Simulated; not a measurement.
# NaFeO2 (R-3m): magnetic orders compared

The task here is to estimate one member of a computed series from the others.

The COD entry's cell or inner coordinates are ideal or old and differ from later refinements, so a difference from it is no clean test against experiment.

Method: DFT PBE+U (U_eff = 4 eV on Fe 3d), scalar-relativistic, plane waves, PAW.

### The structure to begin with

Symmetry: R-3m, No. 166, trigonal system. Conventional cell: a = 3.070 Å, b = 3.070 Å, c = 16.289 Å, α = 90.00°, β = 90.00°, γ = 120.00°. Na (site symmetry -3m) is surrounded by 6 O at 2.40 Å. Around Fe (site symmetry -3m) lie 6 O at 2.09 Å. Around O (site symmetry 3m) lie 3 Fe at 2.09 Å and 3 Na at 2.40 Å.

Structure file:

```cif
data_structure
_symmetry_space_group_name_H-M 'R-3m:H'
_symmetry_Int_Tables_number 166
_cell_length_a 3.0700
_cell_length_b 3.0700
_cell_length_c 16.2894
_cell_angle_alpha 90.000
_cell_angle_beta 90.000
_cell_angle_gamma 120.000
_cell_volume 132.96
loop_
_atom_site_label
_atom_site_type_symbol
_atom_site_symmetry_multiplicity
_atom_site_Wyckoff_symbol
_atom_site_fract_x
_atom_site_fract_y
_atom_site_fract_z
_atom_site_occupancy
Na1 Na 3 a 0.00000 0.00000 0.00000 1
Fe1 Fe 3 b 0.66667 0.33333 0.83333 1
O1 O 6 c 0.00000 0.00000 0.76582 1
```

An earlier run at PBE+U (U_eff = 4 eV on Fe 3d) left this cell at 11.080 Å³/atom and -0.01 GPa (8×8×8 mesh).

The first run:

Contents of input.yaml:

```yaml
crystal:
  lattice:
    - [1.5350111149, -0.8862390804, 10.85956907]
    - [0.0, 1.7724781608, 10.85956907]
    - [-1.5350111149, -0.8862390804, 10.85956907]
  atoms:
    - { symbol: Na, position: [0.0, 0.0, 0.0] }
    - { symbol: Fe, position: [0.25, 0.25, 0.25], spin: 5.0 }
    - { symbol: O, position: [0.382909314, 0.382909314, 0.382909314] }
    - { symbol: O, position: [0.117090686, 0.117090686, 0.117090686] }
    - { symbol: Na, position: [0.5, 0.5, 0.5] }
    - { symbol: Fe, position: [0.75, 0.75, 0.75], spin: -5.0 }
    - { symbol: O, position: [0.882909314, 0.882909314, 0.882909314] }
    - { symbol: O, position: [0.617090686, 0.617090686, 0.617090686] }
basis:
  ecutwfc: 420
  ecutrho_ratio: 4
kpoints:
  mp_grid: { grid: [5, 5, 5] }
hamiltonian:
  xc: pbe
  hubbard: { sites: [{ species: Fe, l: d, u_eff: 4.0 }] }
scf:
  occupations: { method: gaussian, width: 0.05 }
output:
  forces: true
  stress: true
  eigenvalues: true
  populations: true
  hubbard: { sites: [{ species: Fe, l: d }] }
magnetization:
  spin_polarized: true
```

Run with:

```
> dft run input.yaml --threads 4 --pin off --max-ram 10240MiB --backend cpu --events-out ev --progress --plain --runs-dir out
```

Steps of the session up to this table: Coarse mesh, to find the state of the open shells; Antiferromagnetic, propagation vector (0, 0, 3/2); Antiferromagnetic, propagation vector (0, -1/2, 1/2); Antiferromagnetic, propagation vector (-1/2, 0, 1).

One table of the session follows, with a row left open; its other results are not shown here.

| order | above the lowest (meV/atom) | largest moment (μB) | gap on the mesh (eV) |
| --- | --- | --- | --- |
| ferromagnetic | 2.8 | 3.97 | 1.47 |
| antiferromagnetic, propagation vector (0, 0, 3/2) | ? | ? | ? |
| antiferromagnetic, propagation vector (0, -1/2, 1/2) | 0.0 | 3.95 | 1.70 |
| antiferromagnetic, propagation vector (-1/2, 0, 1) | 0.2 | 3.95 | 1.71 |

Estimate the missing values for antiferromagnetic, propagation vector (0, 0, 3/2).

As computed: above the lowest (meV/atom): 2.3; largest moment (μB): 3.96; gap on the mesh (eV): 1.54. In the column «above the lowest (meV/atom)» it lies between antiferromagnetic, propagation vector (-1/2, 0, 1) (0.2) and ferromagnetic (2.8).

The first row is the run of the earlier session that started with parallel moments (-1775.2043 eV/atom).

To keep in mind: Only these orders were tried, at zero temperature; the one found in experiment may not be among them. Warnings in the runs' records: given moment on shells, stability check not made, negative readings unjudged.

Wall times, where recorded: PBE+U fixed-volume relaxation (4 atoms), 3.9 s; PBE+U single point (6 runs, 8 atoms), 3.7 to 12 s each; PBE+U cell relaxation (8 atoms), 49 s. They ran on 4 threads of Arm Neoverse V2. This isn't a like-for-like benchmark. The hosts were shared, and the program was a development build.
